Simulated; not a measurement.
The system is Cr.

```xyz
1
Lattice="-1.4844 1.4844 1.4844 1.4844 -1.4844 1.4844 1.4844 1.4844 -1.4844" Properties=species:S:1:pos:R:3 pbc="T T T"
Cr    0.0000    0.0000    0.0000
```

Base run:

```yaml
Program: an electronic-structure code
Functional: PBE
Potentials_or_basis: built-in PAW
Cutoff: "420 eV (not typed: the program's choice for these potentials)"
k_mesh: 10 × 10 × 10
Occupations: fermi-dirac, width 0.05 eV
Spin: collinear spin, ferromagnetic start
Starting_moments: "[1.5] μB"
Fixed_moment: 1.5 μB
```

Its results: pressure -8.9 GPa; site moments Cr +1.35 μB.

Task: After a change of settings the same cell gave: pressure 135.8 GPa; site moments Cr +4.70 μB. Which change was it?
A. fixed moment from 1.5 μB to 6 μB; moments at the start from [1.5] to [6.0]
B. fixed moment from 1.5 μB to 2.2 μB; moments at the start from [1.5] to [2.2]
C. fixed moment from 1.5 μB to 4.5 μB; moments at the start from [1.5] to [4.5]
D. fixed moment from 1.5 μB to 3.8 μB; moments at the start from [1.5] to [3.8]

Result: A.

Caveats: the total moment is fixed, so each spin has its own Fermi level; the thresholds are loose for stress; the pressure on the cell as given is tens of GPa (some runs).

Run times: 7 timed runs behind this (PBE single point) needed 0.76 to 1.1 s of wall time each (median 0.84 s), on 2 threads of Arm Neoverse V1. Launch command: `dft run input.yaml --threads 2 --pin off --max-ram 5632MiB --backend cpu --events-out ev --progress --plain --runs-dir out`. The hosts were shared with other jobs. The program was a development build.
